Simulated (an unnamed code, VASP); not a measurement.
## Two plane-wave programs on AgBr

INCAR

```
SYSTEM = AgBr
PREC     = Accurate       ! precision mode
ENCUT    = 520            ! plane-wave cutoff, eV
EDIFF    = 1E-7           ! SCF threshold, eV
ISMEAR   = 0              ! smearing method
SIGMA    = 0.05           ! smearing width, eV
LREAL    = .FALSE.        ! projectors in reciprocal space
LASPH    = .TRUE.         ! aspherical terms in the spheres
NELM     = 100            ! most SCF steps
ALGO     = Normal         ! electronic algorithm
ISIF     = 2              ! what is computed and relaxed
LWAVE    = .FALSE.        ! write WAVECAR
LCHARG   = .TRUE.         ! write CHGCAR
GGA      = PS             ! functional
LELF     = .TRUE.         ! ELF
LVHAR    = .TRUE.       
NBANDS   = 16             ! bands
```

KPOINTS

```
Automatic mesh
0
G
  10 10 10
  0 0 0
```

POSCAR

```
AgBr
1.0
    0.3463260000      2.9869174475      2.9869174475
    2.9869174475      0.3463260000      2.9869174475
    2.9869174475      2.9869174475      0.3463260000
Ag Br
1 1
Direct
    0.5000000000      0.5000000000      0.5000000000
    0.0000000000      0.0000000000      0.0000000000
```

Input for the unnamed code:

```yaml
crystal:
  lattice:
    - [0.346326, 2.9869174475, 2.9869174475]
    - [2.9869174475, 0.346326, 2.9869174475]
    - [2.9869174475, 2.9869174475, 0.346326]
  atoms:
    - { symbol: Ag, position: [0.5, 0.5, 0.5] }
    - { symbol: Br, position: [0.0, 0.0, 0.0] }
basis:
  ecutwfc: 420
kpoints:
  mp_grid: { grid: [10, 10, 10] }
hamiltonian:
  xc: pbesol
scf:
  occupations: { method: gaussian, width: 0.05 }
output:
  forces: true
  stress: true
  eigenvalues: true
```

Alike in both runs: task single point; functional PBEsol; k mesh 10 × 10 × 10; occupations gaussian, width 0.05 eV; no spin polarisation.

|  | VASP | unnamed code |
| --- | --- | --- |
| version | VASP 6.6.1 | unnamed code |
| potentials or method | VASP PAW PBE potentials, release 64 (Ag, Br) | scalar-relativistic, plane waves, PAW |
| plane-wave cutoff (eV) | 520 | 420 |
| valence electrons in the cell | 18 | 26 |

|  | VASP | unnamed code | unnamed code less VASP |
| --- | --- | --- | --- |
| gap on the k mesh at the Fermi level (eV) | 0.30 | 0.30 | -0.001 |
| least direct gap on the mesh (eV) | 2.03 | 2.03 | +0.002 |
| pressure (GPa) | 1.2 | 1.3 | +0.04 |
| largest component of the traceless stress (GPa) | 1.03 | 1.02 | -0.005 |

The two sets of potentials don't hold the same shells in valence.

Caveats: the PAW data sets were made with another functional, which shifts forces and pressure a little (VASP). A k mesh can miss the band edges.

Run times:

|  | unnamed code | VASP |
| --- | --- | --- |
| wall time | 10 s | not given |
| run on | 1 thread | 1 core |
| processor | not recorded | Intel Xeon Platinum 8259CL (Skylake/Cascade Lake) |
| launch command | `dft run input.yaml --threads 1 --pin off --max-ram 1331MiB --backend cpu --events-out ev --progress --plain --runs-dir out` | `mpirun -np 1 vasp_std > vasp.out` |

Each run was timed once on a shared host, so it is rough. A time includes anything else that the run computed. The unnamed code was a development build.
